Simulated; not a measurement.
## MgSe: Electric field gradients

The cell is a computed structure from the Materials Project (it need not be an observed phase), atoms as given.

```xyz
4
Lattice="4.2215 0.0000 0.0000 -2.1107 3.6559 0.0000 0.0000 0.0000 6.8167" Properties=species:S:1:pos:R:3 pbc="T T T"
Mg    2.1107    1.2186    3.3969
Mg    0.0000    2.4373    6.8052
Se    2.1107    1.2186    5.9761
Se    0.0000    2.4373    2.5678
```

Atom numbers follow the list; atoms alike are taken as one site, whose name carries the number of the first.

Method: Kohn–Sham DFT, PBE, plane waves and PAW, scalar-relativistic, 420 eV cutoff, Γ-centred 8×8×4 k-points, Fermi–Dirac smearing 0.02 eV.

V_zz is the principal component of the electric field gradient with the largest magnitude, η = (V_xx − V_yy)/V_zz and C_Q = eQV_zz/h.

Mg-25: I = 5/2, Q = 199.4 mb. Nuclear quadrupole moments: year-2017 set (Pyykkö).

```json
{"site": "Mg", "atoms (order as listed)": "1, 2", "first shell": "4 Se at 2.57–2.58 Å", "V_zz (10²¹ V/m²)": "0.082", "η": "0.00", "C_Q (MHz)": "0.396"}
{"site": "Se", "atoms (order as listed)": "3, 4", "first shell": "4 Mg at 2.57–2.58 Å", "V_zz (10²¹ V/m²)": "-0.11", "η": "0.00", "C_Q (MHz)": "–"}
```

An axis of threefold or higher order runs through Mg and Se, so V_zz lies along it and η is zero.

Se has no stable isotope with a ground-state quadrupole moment in the table, so no C_Q is given.

Timing: the run behind this (4 atoms in its input) took 9.8 s on one thread of Arm Neoverse V2. Command: `dft run input.yaml --threads 1 --pin off --max-ram 2560MiB --backend cpu --events-out ev --progress --plain --runs-dir out`. The host was shared, and the program was a development build.
